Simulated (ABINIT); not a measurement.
Runs of ABINIT 10.8.3 (patched build) on SnSb (Stistaite). The structure is trigonal, space group R-3m (No. 166). Conventional cell: a = 4.307 Å, b = 4.307 Å, c = 10.721 Å, α = 90.00°, β = 90.00°, γ = 120.00°. Around Sb (site symmetry -3m) lie 6 Sn at 3.06 Å. Sn (site symmetry -3m) is surrounded by 6 Sb at 3.06 Å. 

```csv
task,level,potentials or basis,k mesh,cutoff (eV),fine-grid cutoff,mesh quality,gap on the mesh (eV),pressure (GPa)
single point,LDA,JTH PAW LDA v2.0,3 × 3 × 3,408,816.342 eV,coarse,none,-
single point,PBEsol,JTH PAW PBE v2.0,10 × 10 × 10,599,1197.3 eV,not flagged,none,-0.9
single point,LDA,JTH PAW LDA v2.0,6 × 6 × 6,408,816.342 eV,not flagged,none,-
band structure,HCTH407,JTH PAW PBE v2.0,8 × 8 × 8,599,1197.3 eV,not flagged,none,3.3
single point,PBEsol,JTH PAW PBE v2.0,5 × 5 × 5,599,1197.3 eV,not flagged,none,-1.2
band structure,RPBE,JTH PAW PBE v2.0,8 × 8 × 8,599,1197.3 eV,not flagged,none,(b)
band structure,BP86,JTH PAW PBE v2.0,8 × 8 × 8,599,1197.3 eV,not flagged,none,2.5
single point,PBEsol,JTH PAW PBE v2.0,6 × 6 × 6,599,1197.3 eV,not flagged,none,(a)
```

Alike in all rows: no spin polarisation; cell as given; smearing fermi-dirac 0.05 eV.

**Question.** Fill in the values left out.

**Answer.** (a) -1.1; (b) 3.2.

Caveats: some runs use coarse meshes; the PAW data sets were made with another functional, which shifts forces and pressure a little (some runs); spin-orbit coupling is left out, which moves the levels of the heavy elements (some runs).

A k mesh can miss the band edges, and the runs leave out spin-orbit coupling on Sb, Sn.

A gap of «none» marks a metal or a gap under the smearing width.

Runs at the PBE level aren't shown here.

Wall times with 2 atoms in the input: LDA single point (2 runs), 2.9 to 9.6 s each; PBEsol single point (3 runs), 14 to 66 s each; RPBE band structure, 42 s; BP86 band structure, 43 s; HCTH407 band structure, 56 s. They ran on one thread of AMD EPYC 9R45 (Zen 5). Launch command: `abinit run.abi > log 2>&1`. The times give a sense of scale, and aren't a controlled comparison. The hosts were shared with other jobs, which can slow a run.
